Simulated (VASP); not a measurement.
Crystal: Si.

```
CELL_PARAMETERS angstrom
0.00000 2.72185 2.72185
2.72185 0.00000 2.72185
2.72185 2.72185 0.00000
ATOMIC_POSITIONS crystal
Si 0.50000 0.50000 0.50000
Si 0.75000 0.75000 0.75000
```

* Program: VASP 6.6.1
* Task: relaxation of cell and atoms
* Functional: BLYP
* Potentials or basis: VASP PAW PBE potentials, release 64 (Si)
* Cutoff: 600 eV
* k mesh: 8 × 8 × 8
* Occupations: fermi-dirac, width 0.05 eV
* Spin: no spin polarisation

At the start: pressure 4.4 GPa; volume 20.16 Å³/atom.

Q: How do energy, volume and symmetry change on relaxing?

A: Over 3 steps the energy falls by 13.6 meV/atom and the volume is 21.21 Å³/atom (+5.2 %); space group Fd-3m (No. 227, to 0.05 Å).

The path:
| step | energy change (eV) | largest force (eV/Å) | pressure (GPa) | volume (Å³) |
| --- | --- | --- | --- | --- |
| 1 | 0.0000 | 0.0000 | 4.39 | 40.33 |
| 2 | -0.0189 | 0.0000 | -2.10 | 43.64 |
| 3 | -0.0273 | 0.0000 | 0.00 | 42.41 |

Final structure:
```
Si
1.0
     0.00000    2.76789    2.76789
     2.76789    0.00000    2.76789
     2.76789    2.76789    0.00000
Si
2
Direct
  0.50000 0.50000 0.50000
  0.75000 0.75000 0.75000
```

Caveat: the PAW data sets were made with another functional, which shifts forces and pressure a little.

The BLYP cell relaxation behind this (2 atoms in its input) took 59 s of wall time on one MPI rank of Intel Xeon Platinum 8259CL (Skylake/Cascade Lake). The command was `mpirun -np 1 vasp_std > vasp.out`. The host was shared with other jobs.
